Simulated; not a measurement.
**Au$_{2}$S under pressure**

Theory: DFT r2SCAN, scalar-relativistic, plane waves, PAW. (500 eV cutoff, 6×6×6 k-mesh, Gaussian smearing of 0.02 eV, no spin polarisation)

Reference structure (relaxed):

```yaml
crystal:
  lattice:
    - [5.27819, 0.00000, 0.00000]
    - [0.00000, 5.27819, 0.00000]
    - [0.00000, 0.00000, 5.27819]
  atoms:
    - { symbol: S, position: [0.00000, 0.00000, 0.00000] }
    - { symbol: S, position: [0.50000, 0.50000, 0.50000] }
    - { symbol: Au, position: [0.25000, 0.25000, 0.25000] }
    - { symbol: Au, position: [0.25000, 0.75000, 0.75000] }
    - { symbol: Au, position: [0.75000, 0.75000, 0.25000] }
    - { symbol: Au, position: [0.75000, 0.25000, 0.75000] }
```

Cell and atoms are relaxed at each pressure within the symmetry of the start, at zero temperature, so transitions that lower the symmetry aren't seen. The k-mesh given is that at zero pressure and may differ at others. a, b and c are the lengths of the cell vectors above. Gaps are generalised Kohn–Sham gaps over the whole zone.

Spin-orbit coupling is left out, which matters for the bands and energies of heavy elements.

| P (GPa) | V (Å³/atom) | V/V0 | a (Å) | b (Å) | c (Å) |
| --- | --- | --- | --- | --- | --- |
| -2 | 25.17 | 1.027 | 5.325 | 5.325 | 5.325 |
| 0 | 24.51 | 1.000 | 5.278 | 5.278 | 5.278 |
| 2 | 23.92 | 0.976 | 5.236 | 5.236 | 5.236 |
| 5 | 23.20 | 0.946 | 5.182 | 5.182 | 5.182 |
| 10 | 22.20 | 0.906 | 5.107 | 5.107 | 5.107 |
| 20 | 20.74 | 0.846 | 4.993 | 4.993 | 4.993 |
| 40 | 18.85 | 0.769 | 4.836 | 4.836 | 4.836 |

(1) What bulk modulus and pressure derivative fit these points?

(2) What does pressure do to the gap?

## Answers

(1) A third-order Birch–Murnaghan fit gives B0 = 79 GPa and B0' = 5.0.

(2) The gaps are 2.36 eV at -2 GPa, 2.43 eV at 0 GPa, 2.32 eV at 2 GPa, 2.18 eV at 5 GPa, 1.97 eV at 10 GPa, 1.62 eV at 20 GPa, 1.06 eV at 40 GPa.

Timing: 13 of the runs behind this (inputs of 6 atoms) took 29 to 79 s of wall time each (median 50 s), on one thread of Intel Xeon at 2.7 GHz. For example: r2SCAN cell relaxation, 64 s. Launch command: `dft run input.yaml --threads 1 --pin off --max-ram 2560MiB --backend cpu --events-out ev --progress --plain --runs-dir out`. The hosts were shared with other jobs. The program was a development build.
